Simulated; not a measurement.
## Does a hole trap itself on O in LaHO2?

Level of theory: PBE+U (O 7 eV), collinear spin, scalar-relativistic; plane waves to 420 eV (PAW set soft_2), k-mesh 2×2×2.

The relaxed host crystal (Kohn–Sham gap 5.11 eV):

```
CELL_PARAMETERS angstrom
4.54597 0.00000 -0.01117
0.00000 4.01108 0.00000
-1.98870 0.00000 6.20471
ATOMIC_POSITIONS crystal
H 0.02973 0.25000 0.93021
H 0.97027 0.75000 0.06979
La 0.33041 0.75000 0.69053
La 0.66959 0.25000 0.30947
O 0.24101 0.25000 0.46349
O 0.75899 0.75000 0.53651
O 0.24164 0.25000 0.93912
O 0.75836 0.75000 0.06088
```

One electron is taken from a supercell of 32 atoms over a uniform background. One run starts the hole on one O atom with its shell distorted, the others start it spread over all O atoms.

Problem. Does it trap?

Solution. 

```json
{"start": "on one atom, shell distorted", "energy over the spread, relaxed state (eV)": "-1.22", "moment on the O atom (μB)": "0.90", "largest moment elsewhere (μB)": "0.00", "mean distance to its nearest La (Å; 2.458 in the host)": "2.619"}
{"start": "spread, atoms relaxed", "energy over the spread, relaxed state (eV)": "0.00", "moment on the O atom (μB)": "0.14", "largest moment elsewhere (μB)": "0.14", "mean distance to its nearest La (Å; 2.458 in the host)": "2.474"}
{"start": "spread, atoms held", "energy over the spread, relaxed state (eV)": "0.09", "moment on the O atom (μB)": "0.14", "largest moment elsewhere (μB)": "0.14", "mean distance to its nearest La (Å; 2.458 in the host)": "2.458"}
```

The hole stays on the atom (moment 0.90 μB), and this state lies 1.22 eV below the spread one. So it traps itself at this level of theory. The shell widens by 0.16 Å, as it does where an atom and its neighbours attract each other less.

Relaxed cell with the trapped carrier:

```
trapped
1.0
    -2.5573   -4.0111   -6.1935
    -2.5573    4.0111   -6.1935
     6.5347    0.0000   -6.2159
H La O
8 8 16
Direct
  0.3886 0.6401 0.0691
  0.1370 0.3862 0.5505
  0.8948 0.1466 0.0468
  0.6276 0.8773 0.5472
  0.1021 0.8804 0.9579
  0.8584 0.6220 0.4427
  0.6285 0.3535 0.9580
  0.3714 0.1083 0.4422
  0.1053 0.8774 0.3184
  0.8670 0.6169 0.8160
  0.6270 0.3557 0.3185
  0.3668 0.1170 0.8160
  0.3717 0.6220 0.7034
  0.1294 0.3797 0.1802
  0.8799 0.1300 0.6784
  0.6404 0.8905 0.1597
  0.4592 0.7086 0.3933
  0.1950 0.4449 0.8934
  0.9475 0.1976 0.3857
  0.6991 0.9491 0.8800
  0.0567 0.7969 0.6074
  0.7963 0.5519 0.1105
  0.5470 0.3066 0.6076
  0.3020 0.0460 0.1107
  0.3323 0.5825 0.1692
  0.0787 0.3289 0.6494
  0.8359 0.0855 0.1434
  0.5740 0.8239 0.6504
  0.1652 0.9176 0.8532
  0.9100 0.6818 0.3417
  0.6679 0.4150 0.8533
  0.4315 0.1606 0.3416
```

Caveats: the spread carrier fills a band of a small cell, which overstates trapping; the result hangs on the U chosen (O p shell); only this site and start were tried.

Cost: 8 of the runs behind this needed 4.2 s to 3.2 min of wall time each (median 11 s), on 8 threads of Intel Xeon 6975P-C (Granite Rapids). Among them: PBE+U single point (2 runs, 32 atoms), 4.2 to 10 s each; PBE+U cell relaxation (2 runs, 8 atoms), 9.2 to 12 s each; PBE phonon run, 30 s; PBE+U relaxation (2 runs, 32 atoms), 31 s to 3.2 min each. Launch command: `dft run input.yaml --threads 8 --pin off --max-ram 14336MiB --backend cpu --events-out ev --progress --plain --runs-dir out`. The times give a sense of scale, and aren't a controlled comparison. The machines were shared with other jobs. The program was a development build.
